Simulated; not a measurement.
Debugging a calculation of the elastic constants of ZrN, space group Fm-3m (unnamed code's Python interface).

Input file `zrn.xyz`:
```text
2
Lattice="0.0 2.3 2.3 2.3 0.0 2.3 2.3 2.3 0.0" Properties=species:S:1:pos:R:3 pbc="T T T"
Zr    2.30000000    2.30000000    2.30000000
N     2.30000000    2.30000000    2.30000000
```

`zrn_elastic.py`:
```python
"""Stiffness tensor and moduli of ZrN."""

import dft as az
import numpy as np

FUNCTIONAL = "pbe"
SMEARING = "Methfessel-Paxton"
WIDTH_EV = 0.15
MAX_ITERATIONS = 55
MESH = (16, 16, 16)

structure = az.Crystal.from_extxyz("zrn.xyz")

model = structure.calculation()
model = model.functional(FUNCTIONAL)
model = model.pseudopotentials("paw")
model = model.basis(19 * az.Ha)
model = model.occupations(SMEARING, width=WIDTH_EV)
model = model.scf(max_iterations=MAX_ITERATIONS)
model = model.kpoints(*MESH)
outcome = model.elastic("relaxed_ion").run(threads=1, backend="cpu")
elastic = outcome.elastic

print(np.array2string(np.round(elastic.c_gpa, 1) + 0.0, suppress_small=True))
print("Voigt stress of the unstrained cell (GPa, tension positive):", np.round(elastic.sigma0_gpa, 3) + 0.0)
print("smallest eigenvalue of C:", round(elastic.stability.min_eigenvalue_gpa, 1), "GPa; tensor positive definite:", elastic.stability.min_eigenvalue_gpa > 0)
# averaged moduli need a positive definite tensor
if elastic.stability.min_eigenvalue_gpa > 0:
    m = elastic.moduli
    anisotropy = 5 * m.g_voigt_gpa / m.g_reuss_gpa + m.k_voigt_gpa / m.k_reuss_gpa - 6
    print(f"Voigt K {m.k_voigt_gpa:.1f} G {m.g_voigt_gpa:.1f}; Reuss K {m.k_reuss_gpa:.1f} G {m.g_reuss_gpa:.1f}; universal anisotropy index {anisotropy:.3f}")
```

Running `python zrn_elastic.py` prints:
```text
Traceback (most recent call last):
  File "zrn_elastic.py", line 21, in <module>
    outcome = model.elastic("relaxed_ion").run(threads=1, backend="cpu")
  ...
dft.RefusalError: atoms 0 (Zr) and 1 (N) coincide: fractional positions [0.5, 0.5, 0.5] and [0.5, 0.5, 0.5] are 0.00e0 Å apart, within the symmetry tolerance 1e-5 (fractional) on every axis — remove the duplicate or separate the sites (indices count the expanded atom list at the failing check: the typed cell's during the `space_group:` round-trip, otherwise the final one with `supercell:` and `defects:` applied)
```
(Library frames cut from the traceback.)

Find the fault and give the corrected script.

The fault: two atoms stand on one site, or all but. The correction:

```diff
--- zrn.xyz
+++ zrn.xyz
@@ -4 +4 @@
-N     2.30000000    2.30000000    2.30000000
+N     0.00000000    0.00000000    0.00000000
```

With that change:

```console
$ python zrn_elastic.py
[[519.2 108.7 108.7   0.    0.    0. ]
 [108.7 519.2 108.7   0.    0.    0. ]
 [108.7 108.7 519.2   0.    0.    0. ]
 [  0.    0.    0.  116.    0.    0. ]
 [  0.    0.    0.    0.  116.    0. ]
 [  0.    0.    0.    0.    0.  116. ]]
Voigt stress of the unstrained cell (GPa, tension positive): [0.863 0.863 0.863 0.    0.    0.   ]
smallest eigenvalue of C: 116.0 GPa; tensor positive definite: True
Voigt K 245.5 G 151.7; Reuss K 245.5 G 140.4; universal anisotropy index 0.402
```

The run is spin-unpolarised. The cell isn't relaxed first, so the values belong to this volume. A positive definite tensor excludes instabilities under uniform strain alone; phonons elsewhere in the zone can still be imaginary. Of the deposited cell: the entry's cell lengths or inner coordinates differ somewhat from later room-temperature determinations. The starting cell is as deposited in a crystallographic database; the results hold for this polymorph, which needn't be the stable one. Shear constants of a metal converge slowly with the k-point mesh and can be wrong in sign on a coarse one; the constants belong to the cell that was strained. It ran for 84 s on 1 thread of Arm Neoverse V1 (shared host), peak memory 0.62 GiB.

(A comment or docstring line of the script was reworded after the run, the code is as it ran.)
